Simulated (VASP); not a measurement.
# HoAg: equation of state with PBE

HoAg:

```
Ho Ag
1.0
     3.60000    0.00000    0.00000
     0.00000    3.60000    0.00000
     0.00000    0.00000    3.60000
Ho Ag
1 1
Cartesian
  1.8000 1.8000 1.8000
  0.0000 0.0000 0.0000
```

```yaml
Program: VASP 6.6.1
Task: equation of state
Functional: PBE
Potentials_or_basis: VASP PAW PBE potentials, release 64 (Ho, Ag)
Cutoff: 520 eV
k_mesh: 7 × 7 × 7
Occupations: fermi-dirac, width 0.05 eV
Spin: collinear spin, ferromagnetic start
Starting_moments: "[4.0, 0.0] μB"
Further_INCAR_settings: ALGO = Normal; EDIFF = 1e-07; NBANDS = 27
```

The equilibrium volume is 24.98 Å³/atom (rough: see the caveat) and the bulk modulus is 51 GPa (rough).

Energy against volume, from the lowest point:
```
volume (Å³/atom)  energy (meV/atom)
          21.928              74.29
          22.395              51.24
          22.861              33.02
          23.328              19.20
          23.795               9.35
          24.261               3.05
          24.728               0.00
```

All runs of the series together: 12 min on 1 thread of AMD EPYC 7R13 Processor (Zen 3), on a shared host.

Caveat: the magnetic or orbital state may not be the lowest; the minimum lies near or beyond the end of the volumes run; without U or exact exchange the f levels are misplaced, which can shift volumes. The state reached can hang on the start; a lower one may exist.
